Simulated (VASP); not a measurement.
# RbCl (Pm-3m) in VASP: notebook, part 2 of 2

VASP 6.6.1. The steps go on from the part before.

## (3) Electric field gradients, PBEsol

The input, INCAR:

```
  PREC = Accurate
  ENCUT = 520
  EDIFF = 1E-8
  ISMEAR = -1
  SIGMA = 0.03
  LREAL = False
  LASPH = True
  NELM = 60
  ALGO = Normal
  ISIF = 2
  LWAVE = False
  LCHARG = False
  GGA = PS
  LEFG = True
  NBANDS = 15
```

The input, KPOINTS:

```
regular mesh
0
Gamma
  6 6 6
```

The input, POSCAR:

```
RbCl
1.0
    3.9359705100      0.0000000000      0.0000000000
    0.0000000000      3.9359705100      0.0000000000
    0.0000000000      0.0000000000      3.9359705100
Rb Cl
1 1
Direct
    0.0000000000      0.0000000000      0.0000000000
    0.5000000000      0.5000000000      0.5000000000
```

Potentials or basis: VASP PAW PBE potentials, release 64 (Rb_sv, Cl).

Run with:

```bash
$ cat potpaw_PBE.64/Rb_sv/POTCAR potpaw_PBE.64/Cl/POTCAR > POTCAR
$ mpirun -np 1 vasp_std > vasp.out
```

OUTCAR:

```text
PREC = Accurate
   ENCUT = 520
   EDIFF = 1E-8
   ISMEAR = -1
   LREAL = False
   LASPH = True
   NELM = 60
   ISIF = 2
   GGA = PS

 ion  position               nearest neighbor table
   1  0.000  0.000  0.000-   2 3.41   2 3.41   2 3.41   2 3.41   2 3.41   2 3.41   2 3.41   2 3.41

   2  0.500  0.500  0.500-   1 3.41   1 3.41   1 3.41   1 3.41   1 3.41   1 3.41   1 3.41   1 3.41

  LATTYP: Found a simple cubic cell.
 ALAT       =     3.9359705100

  Lattice vectors:

 A1 = (   3.9359705100,   0.0000000000,   0.0000000000)
 A2 = (   0.0000000000,   3.9359705100,   0.0000000000)
 A3 = (   0.0000000000,   0.0000000000,   3.9359705100)

Analysis of symmetry for initial positions (statically):
=====================================================================
 Subroutine PRICEL returns:
 Original cell was already a primitive cell.

 Routine SETGRP: Setting up the symmetry group for a
 simple cubic supercell.

 Subroutine GETGRP returns: Found 48 space group operations
 (whereof 48 operations were pure point group operations)
 out of a pool of 48 trial point group operations.

The static configuration has the point symmetry O_h .

Analysis of symmetry for dynamics (positions and initial velocities):
=====================================================================
 Subroutine PRICEL returns:
 Original cell was already a primitive cell.

 Routine SETGRP: Setting up the symmetry group for a
 simple cubic supercell.

 Subroutine GETGRP returns: Found 48 space group operations
 (whereof 48 operations were pure point group operations)
[... 499 lines left out ...]
      3      -9.5754      2.00000
      4      -9.5754      2.00000
      5      -9.5754      2.00000
      6      -2.0797      2.00000
      7      -2.0797      2.00000
      8      -2.0797      2.00000
      9       8.7048      0.00000
     10       8.7048      0.00000
     11       8.7048      0.00000
     12       8.8278      0.00000
     13       8.8278      0.00000
     14       8.8278      0.00000
     15      12.6067      0.00000

------------------------ aborting loop because EDIFF is reached ----------------------------------------

  FORCE on cell =-STRESS in cart. coord.  units (eV):
  Direction    XX          YY          ZZ          XY          YZ          ZX
  --------------------------------------------------------------------------------------
  -------------------------------------------------------------------------------------
  Total       -0.2504226     -0.2504226     -0.2504226      0.0000000     -0.0000000      0.0000000
  in kB       -6.5800419     -6.5800419     -6.5800419      0.0000000     -0.0000000      0.0000000
  external PRESSURE =      -6.5800419 kB  Pullay stress =       0.0000000 kB

 VOLUME and BASIS-vectors are now :
 -----------------------------------------------------------------------------
  energy-cutoff  :      520.00
  volume of cell :       60.98
      direct lattice vectors                 reciprocal lattice vectors
     3.935970510  0.000000000  0.000000000     0.254066944  0.000000000  0.000000000
     0.000000000  3.935970510  0.000000000     0.000000000  0.254066944  0.000000000
     0.000000000  0.000000000  3.935970510     0.000000000  0.000000000  0.254066944

 POSITION                                       TOTAL-FORCE (eV/Angst)
 -----------------------------------------------------------------------------------
      0.00000      0.00000      0.00000         0.000000      0.000000      0.000000
      1.96799      1.96799      1.96799         0.000000      0.000000      0.000000
 -----------------------------------------------------------------------------------
    total drift:                                0.000000      0.000000     -0.000000

  FREE ENERGIE OF THE ION-ELECTRON SYSTEM (eV)
  ---------------------------------------------------
  free  energy   TOTEN  =        -6.8223375246 eV

  energy  without entropy=       -6.8223375246  energy(sigma->0) =       -6.82233752

 Electric field gradients (V/A^2)
---------------------------------------------------------------------
 ion       V_xx      V_yy      V_zz      V_xy      V_xz      V_yz
---------------------------------------------------------------------
   1      -0.000    -0.000     0.000     0.000     0.000     0.000
   2       0.000     0.000     0.000     0.000     0.000    -0.000
---------------------------------------------------------------------

 Electric field gradients after diagonalization (V/A^2)
 (convention: |V_zz| > |V_xx| > |V_yy|)
----------------------------------------------------------------------
 ion       V_xx      V_yy      V_zz     asymmetry (V_yy - V_xx)/ V_zz
----------------------------------------------------------------------
   1      -0.000    -0.000     0.000       0.063
   2       0.000     0.000     0.000      -0.190
----------------------------------------------------------------------

           NMR quadrupolar parameters

 Cq : quadrupolar parameter    Cq=e*Q*V_zz/h
 eta: asymmetry parameters     (V_yy - V_xx)/ V_zz
 Q  : nuclear electric quadrupole moment in mb (millibarn)
----------------------------------------------------------------------
 ion       Cq(MHz)       eta       Q (mb)
----------------------------------------------------------------------
   1       0.000       0.063       1.000
   2       0.000      -0.190       1.000
----------------------------------------------------------------------
```

OSZICAR:

```text
N       E                     dE             d eps       ncg     rms          rms(c)
DAV:   1     0.754298933997E+02    0.75430E+02   -0.69804E+03   600   0.940E+02
DAV:   2    -0.246923143111E+01   -0.77899E+02   -0.73478E+02   845   0.172E+02
DAV:   3    -0.700179772017E+01   -0.45326E+01   -0.45170E+01   796   0.413E+01
DAV:   4    -0.713554838115E+01   -0.13375E+00   -0.13374E+00   864   0.668E+00
DAV:   5    -0.713639018651E+01   -0.84181E-03   -0.84180E-03   846   0.503E-01    0.278E+00
DAV:   6    -0.685828653005E+01    0.27810E+00   -0.28599E-01   726   0.311E+00    0.210E+00
DAV:   7    -0.682228003472E+01    0.36006E-01   -0.82417E-02   740   0.179E+00    0.126E+00
DAV:   8    -0.682228269244E+01   -0.26577E-05   -0.14638E-02   788   0.770E-01    0.210E-01
DAV:   9    -0.682217768303E+01    0.10501E-03   -0.10628E-03   796   0.186E-01    0.882E-02
DAV:  10    -0.682233413457E+01   -0.15645E-03   -0.28019E-04   751   0.114E-01    0.133E-02
DAV:  11    -0.682233519059E+01   -0.10560E-05   -0.74128E-06   839   0.192E-02    0.131E-02
DAV:  12    -0.682233757806E+01   -0.23875E-05   -0.42655E-06   747   0.126E-02    0.331E-03
DAV:  13    -0.682233751723E+01    0.60831E-07   -0.17356E-07   817   0.274E-03    0.140E-03
DAV:  14    -0.682233752463E+01   -0.74017E-08   -0.32926E-08   733   0.120E-03
   1 F= -.68223375E+01 E0= -.68223375E+01  d E =-.557154E-10
```

stdout:

```text
POSCAR found type information on POSCAR RbCl
 POSCAR found :  2 types and       2 ions
 scaLAPACK will be used
 -----------------------------------------------------------------------------
|                                                                             |
|                                                                             |
|     You enforced a specific xc type in the INCAR file but a different       |
|     I HOPE YOU KNOW WHAT YOU ARE DOING!                                     |
|                                                                             |
 -----------------------------------------------------------------------------

 LDA part: xc-table for (Slater+PW92), standard interpolation
 POSCAR, INCAR and KPOINTS ok, starting setup
 FFT: planning ... GRIDC
 FFT: planning ... GRID_SOFT
 FFT: planning ... GRID
 WAVECAR not read
 entering main loop
ion   1

ion   2
```

Run time: 10 s. Hardware: 1 thread of AMD EPYC 9R14 (Zen 4), shared host; peak memory 0.14 GiB.

Results:

* Free energy: -6.8223 eV
* Pressure: -0.7 GPa
* Band gap on the k mesh: 4.77 eV, indirect (least direct gap 4.87 eV)

Electric field gradients, principal values (V/Å²):
```tsv
atom	Vxx	Vyy	Vzz
1 Rb	0.000	0.000	0.000
2 Cl	0.000	0.000	0.000
```

Caveat: the PAW data sets were made with another functional, which shifts forces and pressure a little.
